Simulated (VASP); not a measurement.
Fe: single point with PBE

The system is Fe.

```xyz
2
Lattice="2.4576 0.0000 0.0000 -1.2288 2.1284 0.0000 0.0000 0.0000 3.8955" Properties=species:S:1:pos:R:3 pbc="T T T"
Fe    1.2288    0.7095    2.9216
Fe    0.0000    1.4189    0.9739
```

This isn't the form of Fe at room conditions, which is bcc.

The cell isn't the ideal one: Mn -> Fe on all its sites, cell and atoms relaxed.

```yaml
Program: VASP 6.6.1
Task: single point
Functional: PBE
Potentials_or_basis: VASP PAW PBE potentials, release 64 (Fe)
Cutoff: 520 eV
k_mesh: 12 × 12 × 6
Occupations: gaussian, width 0.1 eV
Spin: no spin polarisation
Dipole_correction: no
Further_INCAR_settings: ALGO = Normal; EDIFF = 1e-06; NBANDS = 15
```

| Item | Value |
| --- | --- |
| Pressure | -0.5 GPa |
| Band gap on the k mesh | none (metal or under the smearing width) |

Stress tensor (GPa, compression positive):
```
-0.34  0.00  0.00
 0.00 -0.34  0.00
 0.00  0.00 -0.68
```

Levels at points of the mesh, in eV from the Fermi level:
```
           k point  band 4  band 5  band 6  band 7  band 8  band 9  band 10  band 11  band 12  band 13
(0.00, 0.00, 0.00)   -1.62   -1.51   -1.16   -1.16   -0.80   -0.80     0.54     0.74     0.74     8.76
(0.50, 0.00, 0.00)   -2.01   -1.91   -1.50   -1.05    0.84    1.07     1.10     2.71     4.86    11.28
(0.00, 0.00, 0.50)   -2.05   -1.74   -1.74   -1.74   -1.74    0.34     0.34     0.34     0.34    17.13
(0.50, 0.00, 0.50)   -3.12   -0.61   -0.61    0.14    0.14    0.98     0.98     2.51     2.51     9.25
```

It took 13 s on 1 thread of Intel(R) Xeon(R) Platinum 8559C (Emerald Rapids) (shared host), peak memory 0.14 GiB.

Caveat: the run has no spin polarisation. Spin polarisation is off, so any magnetic state and its effect on volume and gap are missing.
